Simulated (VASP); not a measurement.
Here is a VASP 6.6.1 calculation.

The input INCAR:

```
  PREC = Accurate
  ENCUT = 600
  EDIFF = 1E-6
  ISMEAR = -1
  SIGMA = 0.05
  LREAL = F
  LASPH = T
  NELM = 80
  ALGO = Fast
  ISIF = 3
  LWAVE = F
  LCHARG = F
  GGA = CX
  LUSE_VDW = T
  AGGAC = 0.0
  IBRION = 2
  NSW = 40
  EDIFFG = -0.02
```

KPOINTS

```
regular mesh
0
Gamma
  8 8 5
```

POSCAR

```
SnS2
1.0
    3.6390000000      0.0000000000      0.0000000000
   -1.8195000000      3.1514664444      0.0000000000
    0.0000000000      0.0000000000      5.8680000000
Sn S
1 2
Direct
    0.0000000000      0.0000000000      0.0000000000
    0.6666666667      0.3333333333      0.7500000000
    0.3333333333      0.6666666667      0.2500000000
```

Potentials or basis: VASP PAW PBE potentials, release 64 (Sn_d, S).

Run with:

```sh
$ cat potpaw_PBE.64/Sn_d/POTCAR potpaw_PBE.64/S/POTCAR > POTCAR
$ mpirun -np 1 vasp_std > vasp.out
```

Problem. Estimate the relaxed volume.

Solution. 22.85 Å³/atom.

Problem. Predict the relaxed cell.

Solution. a = 3.661 Å, b = 3.661 Å, c = 5.905 Å, α = 90.00°, β = 90.00°, γ = 120.00°.

Problem. Predict the band gap on the k mesh.

Solution. 1.35 eV, indirect (least direct gap 1.81 eV).

Stress tensor (GPa, compression positive):
```
 0.02  0.00  0.00
 0.00  0.02  0.00
 0.00  0.00 -0.08
```

Caveat: the PAW data sets were made with another functional, which shifts forces and pressure a little; spin-orbit coupling is left out, which moves the levels of the heavy elements; an odd mesh through Γ misses points on the zone boundary, where band edges often lie.

Cost: the vdW-DF-cx cell relaxation behind this (3 atoms in its input) took 5.3 min on one MPI rank of Intel Xeon Platinum 8259CL (Skylake/Cascade Lake). The host was shared, so the time is rough.
